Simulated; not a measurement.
# CsI (Pm-3m): a series of runs

Aim: see how the results for CsI move with the level of theory and the settings. Levels: PBE, RPBE. Tasks: single point, relaxation of cell and atoms.

All numbers are computed with an electronic-structure code; they aren't measurements. Logs are shortened: lines on timing, memory, paths and dates and some standing lists are left out, and cuts for length are marked.

## Step 1: The structure

It takes space group Pm-3m (No. 221, cubic). The conventional cell has a = 4.567 Å, b = 4.567 Å, c = 4.567 Å, α = 90.00°, β = 90.00°, γ = 90.00°. Cs (site symmetry m-3m) is surrounded by 8 I at 3.95 Å. Around I (site symmetry m-3m) lie 8 Cs at 3.95 Å.

## Step 2: Single point, PBE

Contents of input.yaml:

```yaml
crystal:
  lattice:
    - [4.5667, 0.0, 0.0]
    - [0.0, 4.5667, 0.0]
    - [0.0, 0.0, 4.5667]
  atoms:
    - { symbol: Cs, position: [0.0, 0.0, 0.0] }
    - { symbol: I, position: [0.5, 0.5, 0.5] }
kpoints:
  mp_grid: { grid: [6, 6, 6] }
scf:
  occupations: { method: gaussian, width: 0.016 }
hamiltonian:
  xc: pbe
  pseudopotentials: { kind: all_electron, lapw: { basis_error: 0.001 } }
output:
  forces: true
  stress: true
  eigenvalues: true
```

Potentials or basis: all-electron LAPW, scalar-relativistic.

The run is started by

```bash
$ dft run input.yaml --threads 1 --pin off --max-ram 3072MiB --backend cpu --events-out ev --progress --plain --runs-dir out
```

Output:

```text
Warning: RAYON_NUM_THREADS=1 ignored (pool sized by the plan → 1); use --threads N
LAPW: plane waves up to 4.874 Å⁻¹, error target 1.0e-3 eV per atom; small_component_spin mean_spin; I in spheres of 1.968 Å, 25 of its electrons in bands, Dirac shells []; Cs in spheres of 1.987 Å, 25 of its electrons in bands, Dirac shells [] (how accurate: hamiltonian.pseudopotentials.lapw.basis_error, Limitations)
Engine: dft, aarch64-unknown-linux-gnu
Pseudopotentials: kind: all_electron
Pseudopotential: Cs, LAPW, valence charge 25, lapw/all_electron/scalar/gaussian/Cs, Koelling and Harmon's equation, gaussian nucleus
Pseudopotential: I, LAPW, valence charge 25, lapw/all_electron/scalar/gaussian/I, Koelling and Harmon's equation, gaussian nucleus
Functional definition: PBE
  parameter kappa = 0.804
  parameter beta = 0.06672455060314922
  exchange = pbe_x(kappa = kappa, mu = beta*pi^2/3)
  correlation = pbe_c(beta = beta)
Crystal: 2 atoms, lattice volume = 95.237 Å³
Basis set: ecut = 90.49382997112237 eV, 179 PW (Γ), exchange–correlation at level 2
Bands: 30, of which v1, the nominal top of the filled ones, is band 25 counted from 1 (24 counted from 0)
Symmetry: 48 space group operations
Space group: Pm-3m (ITA 221), of the structure as read, at distance tolerance 4.6e-5 Å
k-points: 20 of 216
Non-local potential: Cs, projectors of the file, none
Non-local potential: I, projectors of the file, none
Initial density: superposition of atomic densities (chi_scale 0.1, normalization cell, long waves kept (reshape's long-wave potential 0.00 eV rms))
Initial wavefunctions: plane waves of lowest kinetic energy (no species holds an atomic orbital)
Functional: x = pbe(κ = 0.804, μ = 0.2195149727645171), c = pbe(β = 0.06672455060314922)
iter 1 solved again at ethr=5.11e-4 eV; its pass at ethr=1.00e-1 eV (dr2=2.55e-1 eV) is discarded
SCF iter   1: F=—  HF=-405530.635455 eV  |F-HF|=—  |Δ(HF+E_count)|=         —  Δρ=8.70e-3  dr2=2.55e-1  ethr=5.11e-4  ⟨swp⟩=3.0  Hψ=3571  notcnv=0
preconditioner: auto → Resta (q_TF=auto, 2.450 Å⁻¹)  ε∞=2.6  [insulator: Δε(μ)=4.332 eV  Ē_g=11.269 eV  σ=0.016 eV  W_gap=1.00  n_scr=26 (ndim 8)  ℏωp=14.2 eV  f_vac=0.094  D(μ)=0.00/eV (n_scr^D=0)  ε∞_Penn≈2.6]
SCF iter   2: F=—  HF=-405530.501999 eV  |F-HF|=—  |Δ(HF+E_count)|=   1.33e-1  Δρ=4.64e-3  dr2=7.86e-2  ethr=5.11e-4  ⟨swp⟩=2.8  Hψ=2060  notcnv=0
SCF iter   3: F=—  HF=-405530.497713 eV  |F-HF|=—  |Δ(HF+E_count)|=   4.29e-3  Δρ=2.42e-3  dr2=2.26e-2  ethr=1.57e-4  ⟨swp⟩=2.5  Hψ=1979  notcnv=0  defer=1
iter 4 solved again at ethr=1.65e-6 eV; its pass at ethr=4.52e-5 eV (dr2=8.24e-4 eV) is discarded
SCF iter   4: F=—  HF=-405530.501862 eV  |F-HF|=—  |Δ(HF+E_count)|=         —  Δρ=4.93e-4  dr2=8.24e-4  ethr=1.65e-6  ⟨swp⟩=2.0  Hψ=3280  notcnv=0
the basis was enlarged: its passes take 44.3 KiB over the memory plan, 1 of 1 planned eigensolver slots
SCF iter   5: F=—  HF=-405530.501939 eV  |F-HF|=—  |Δ(HF+E_count)|=   7.70e-5  Δρ=1.17e-4  dr2=1.36e-5  ethr=1.65e-6  ⟨swp⟩=3.1  Hψ=2129  notcnv=0  defer=1
SCF iter   6: F=—  HF=-405530.501968 eV  |F-HF|=—  |Δ(HF+E_count)|=   2.84e-5  Δρ=3.37e-5  dr2=1.25e-6  ethr=2.73e-8  ⟨swp⟩=3.0  Hψ=2047  notcnv=0
SCF iter   7: F=—  HF=-405530.501942 eV  |F-HF|=—  |Δ(HF+E_count)|=   2.57e-5  Δρ=1.75e-5  dr2=3.73e-7  ethr=2.51e-9  ⟨swp⟩=3.0  Hψ=2077  notcnv=0
SCF iter   8: F=-405530.501943 eV  HF=-405530.501943 eV  |F-HF|=4.02e-8  |Δ(HF+E_count)|=   9.86e-7  Δρ=3.73e-6  dr2=2.38e-8  ethr=7.46e-10  ⟨swp⟩=3.0  Hψ=2068  notcnv=0
SCF 1 converged in 8 iterations: F = -405530.501943 eV  dr2 = 2.38e-8
SCF converged after 8 iterations
Free energy (F): -405530.501943 eV
Harris-Foulkes:  -405530.501943 eV  (|F-HF|=4.02e-8)
Internal energy: -405530.501943 eV  (E = F + TS)
E sigma→0 (E₀):  -405530.501943 eV
Fermi energy:    7.919185 eV
--- Per-component energies (eV) ---
  E_band       = -2909.324293
  E_kinetic    = 430198.509040
  E_xc         = -10182.763019
  E_electrostatic = -825546.247965  (all electrons and nuclei)
  E_smearing   = -0.000000  (= −TS)
  E_closure    = 0.000000  (closes the sum)
  E_atoms      = -405525.091687  (free atoms, spherical and without spin; not in F)
  Σ components = -405530.501943   (vs F -405530.501943, Δ=0.00e0)
  Basis errors (estimates in eV, not in F): energy 3.7e-4 per atom: plane waves 3.3e-4 (1.7e-4 summed), levels above the bands 0.0e0, relativity 1.7e-8, radial functions 4.5e-5, core shells 1.6e-7; eigenvalues (radial functions only) 1.7e-5; not estimated: angular momenta, meshes, grids; target (lapw.basis_error) 1.0e-3; muffin-tin radii I 1.968 Å, Cs 1.987 Å
--- Forces (eV/Å), atoms counted from 1 ---
  atom   1  Cs    -0.00000000    -0.00000000     0.00000000
  atom   2  I      0.00000000     0.00000000    -0.00000000
  max |Σ_I F_I| component: 1.94e-30 eV/Å
--- Stress (GPa, compression-positive) ---
        0.755986      -0.000000       0.000000
       -0.000000       0.755986      -0.000000
        0.000000      -0.000000       0.755986
  P = ⅓ Tr σ = 0.7560 GPa (7.560 kbar)
--- Band table (eV; the first three rows and the last of 20) ---
  k-point 0: bands = ["-167.1275", "-148.2894", "-148.2894", "-148.2894", "-114.1188", "-114.1188", "-114.1188", "-61.8144", "-61.8144", "-61.8125", "-61.8125", "-61.8125", "-36.9145", "-36.9145", "-36.9145", "-36.9130", "-36.9130", "-14.3944", "-4.6796", "-1.0981", "-1.0981", "-1.0981", "5.8890", "5.8890", "5.8890", "9.8639", "10.1708", "10.1708", "13.7594", "13.7594"]
  k-point 1: bands = ["-167.1275", "-148.2894", "-148.2894", "-148.2894", "-114.1188", "-114.1188", "-114.1188", "-61.8144", "-61.8144", "-61.8125", "-61.8125", "-61.8125", "-36.9146", "-36.9146", "-36.9145", "-36.9130", "-36.9130", "-14.3882", "-4.6818", "-1.1381", "-1.0824", "-1.0824", "5.4207", "5.8526", "5.8526", "10.3352", "10.4340", "10.7817", "13.6663", "13.6663"]
  k-point 2: bands = ["-167.1275", "-148.2894", "-148.2894", "-148.2894", "-114.1188", "-114.1188", "-114.1188", "-61.8144", "-61.8144", "-61.8125", "-61.8125", "-61.8125", "-36.9146", "-36.9146", "-36.9145", "-36.9130", "-36.9129", "-14.3758", "-4.6888", "-1.2058", "-1.0505", "-1.0505", "4.7144", "5.7771", "5.7771", "10.7896", "11.6067", "12.0777", "13.4508", "13.6918"]
  k-point 19: bands = ["-167.1275", "-148.2894", "-148.2894", "-148.2894", "-114.1188", "-114.1188", "-114.1188", "-61.8143", "-61.8143", "-61.8125", "-61.8125", "-61.8125", "-36.9146", "-36.9146", "-36.9146", "-36.9128", "-36.9128", "-14.3264", "-4.4059", "-1.3495", "-1.3495", "-1.3495", "4.6754", "4.6754", "4.6754", "13.1639", "13.1639", "13.1639", "13.8482", "13.8482"]
```

Wall time 4.7 s (1 thread of Arm Neoverse V2, shared host); peak memory 0.25 GiB.

Results:

| Item | Value |
| --- | --- |
| Free energy | -405530.5019 eV |
| Pressure | 0.8 GPa |
| Band gap on the k mesh | 3.89 eV, indirect (least direct gap 3.97 eV) |

Caveat: spin-orbit coupling is left out, which moves the levels of the heavy elements. A k mesh can miss the band edges.

## Step 3: Single point, PBE

input.yaml: that of step 2 with these lines changed.

```diff
@@ -11,3 +11,3 @@
 scf:
-  occupations: { method: gaussian, width: 0.016 }
+  occupations: { method: gaussian, width: 0.015 }
 hamiltonian:
```

Potentials or basis: all-electron LAPW, scalar-relativistic.

The run is started by

```bash
$ dft run input.yaml --threads 1 --pin off --max-ram 3072MiB --backend cpu --events-out ev --progress --plain --runs-dir out
```

Output:

```text
Warning: RAYON_NUM_THREADS=1 ignored (pool sized by the plan → 1); use --threads N
LAPW: plane waves up to 4.874 Å⁻¹, error target 1.0e-3 eV per atom; small_component_spin mean_spin; I in spheres of 1.968 Å, 25 of its electrons in bands, Dirac shells []; Cs in spheres of 1.987 Å, 25 of its electrons in bands, Dirac shells [] (how accurate: hamiltonian.pseudopotentials.lapw.basis_error, Limitations)
[... 3 set-up lines as earlier in the session ...]
[... 54 lines left out ...]
  P = ⅓ Tr σ = 0.7560 GPa (7.560 kbar)
--- Band table (eV; the first three rows and the last of 20) ---
  k-point 0: bands = ["-167.1275", "-148.2894", "-148.2894", "-148.2894", "-114.1188", "-114.1188", "-114.1188", "-61.8144", "-61.8144", "-61.8125", "-61.8125", "-61.8125", "-36.9145", "-36.9145", "-36.9145", "-36.9130", "-36.9130", "-14.3944", "-4.6796", "-1.0981", "-1.0981", "-1.0981", "5.8890", "5.8890", "5.8890", "9.8639", "10.1708", "10.1708", "13.7594", "13.7594"]
  k-point 1: bands = ["-167.1275", "-148.2894", "-148.2894", "-148.2894", "-114.1188", "-114.1188", "-114.1188", "-61.8144", "-61.8144", "-61.8125", "-61.8125", "-61.8125", "-36.9146", "-36.9146", "-36.9145", "-36.9130", "-36.9130", "-14.3882", "-4.6818", "-1.1381", "-1.0824", "-1.0824", "5.4207", "5.8526", "5.8526", "10.3352", "10.4340", "10.7817", "13.6663", "13.6663"]
  k-point 2: bands = ["-167.1275", "-148.2894", "-148.2894", "-148.2894", "-114.1188", "-114.1188", "-114.1188", "-61.8144", "-61.8144", "-61.8125", "-61.8125", "-61.8125", "-36.9146", "-36.9146", "-36.9145", "-36.9130", "-36.9129", "-14.3758", "-4.6888", "-1.2058", "-1.0505", "-1.0505", "4.7144", "5.7771", "5.7771", "10.7896", "11.6067", "12.0777", "13.4508", "13.6918"]
  k-point 19: bands = ["-167.1275", "-148.2894", "-148.2894", "-148.2894", "-114.1188", "-114.1188", "-114.1188", "-61.8143", "-61.8143", "-61.8125", "-61.8125", "-61.8125", "-36.9146", "-36.9146", "-36.9146", "-36.9128", "-36.9128", "-14.3264", "-4.4059", "-1.3495", "-1.3495", "-1.3495", "4.6754", "4.6754", "4.6754", "13.1639", "13.1639", "13.1639", "13.8482", "13.8482"]
```

Run time: 4.2 s. Hardware: 1 thread of Arm Neoverse V2, shared host; peak memory 0.25 GiB.

What came out:

```
Free energy            : -405530.5019 eV
Pressure               : 0.8 GPa
Band gap on the k mesh : 3.89 eV, indirect (least direct gap 3.97 eV)
```

Levels at points of the mesh, in eV from the valence-band top:
```csv
k point,band 23,band 24,band 25,band 26,band 27,band 28
"(0.00, 0.00, 0.00)",-0.09,-0.09,-0.09,3.89,4.20,4.20
"(0.00, 0.00, -0.50)",-1.55,-0.24,-0.24,5.21,6.50,6.74
"(0.00, -0.50, -0.50)",-0.85,-0.85,0.00,4.26,4.94,6.12
"(-0.50, -0.50, -0.50)",-1.30,-1.30,-1.30,7.19,7.19,7.19
```

Caveat: spin-orbit coupling is left out, which moves the levels of the heavy elements.

## Step 4: Relaxation of cell and atoms, RPBE

input.yaml: that of step 3 with these lines changed.

```diff
@@ -11,5 +11,5 @@
 scf:
-  occupations: { method: gaussian, width: 0.015 }
+  occupations: { method: fermi_dirac, width: 0.05 }
 hamiltonian:
-  xc: pbe
+  xc: rpbe
   pseudopotentials: { kind: all_electron, lapw: { basis_error: 0.001 } }
@@ -18,2 +18,5 @@
   stress: true
-  eigenvalues: true
+relax:
+  f_tol: 0.005
+  max_steps: 60
+  cell: {}
```

The run is started by

```bash
$ dft run input.yaml --threads 1 --pin off --max-ram 3072MiB --backend cpu --events-out ev --progress --plain --runs-dir out
```

Wall time 17 s (1 thread of Arm Neoverse V2, shared host); peak memory 0.26 GiB.

The run converged. Its results:

```yaml
Free_energy: -405549.3110 eV
Relaxed_volume: 57.72 Å³/atom
Relaxed_cell: a = 4.869 Å, b = 4.869 Å, c = 4.869 Å, α = 90.00°, β = 90.00°, γ = 90.00°
Space_group_after_relaxing_to_0.05_Å: Pm-3m (No. 221)
Energy_gained_by_relaxing: 53.8 meV/atom
Ionic_steps: 6
Pressure_after_relaxing: 0.0 GPa
Band_gap_on_the_k_mesh: 3.64 eV
```

The path:
| step | energy change (eV) | largest force (eV/Å) | volume (Å³) |
| --- | --- | --- | --- |
| 1 | 0.0000 | 0.0000 | 95.24 |
| 2 | -0.0572 | 0.0000 | 100.86 |
| 3 | -0.1041 | 0.0000 | 111.22 |
| 4 | -0.1075 | 0.0000 | 114.57 |
| 5 | -0.1077 | 0.0000 | 115.43 |
| 6 | -0.1077 | 0.0000 | 115.43 |

Final structure:
```yaml
crystal:
  lattice:
    - [4.86906, 0.00000, 0.00000]
    - [0.00000, 4.86906, 0.00000]
    - [0.00000, 0.00000, 4.86906]
  atoms:
    - { symbol: Cs, position: [0.00000, 0.00000, 0.00000] }
    - { symbol: I, position: [0.50000, 0.50000, 0.50000] }
```

Caveat: the volume moved by over 15 %; spin-orbit coupling is left out, which moves the levels of the heavy elements; the volume moved by +21 % from the deposited cell, more than functionals usually miss. A k mesh can miss the band edges.

## Step 5: The runs side by side

| task | level | cell | cutoff (eV) | smearing | gap on the mesh (eV) | pressure (GPa) |
| --- | --- | --- | --- | --- | --- | --- |
| single point | PBE | as given | 90 | gaussian 0.016 eV | 3.89 | 0.8 |
| single point | PBE | as given | 90 | gaussian 0.015 eV | 3.89 | 0.8 |
| relaxation of cell and atoms | RPBE | relaxed | - | fermi-dirac 0.05 eV | 3.64 | 0.0 |

Alike in all rows: potentials or basis all-electron LAPW, scalar-relativistic; no spin polarisation; k mesh 6 × 6 × 6; basis error allowed 0.001 eV/atom.

Caveats: spin-orbit coupling is left out, which moves the levels of the heavy elements; the volume moved by over 15 % (some runs); the volume moved by +21 % from the deposited cell, more than functionals usually miss (some runs).

Compare energies only between runs with the same functional and basis.
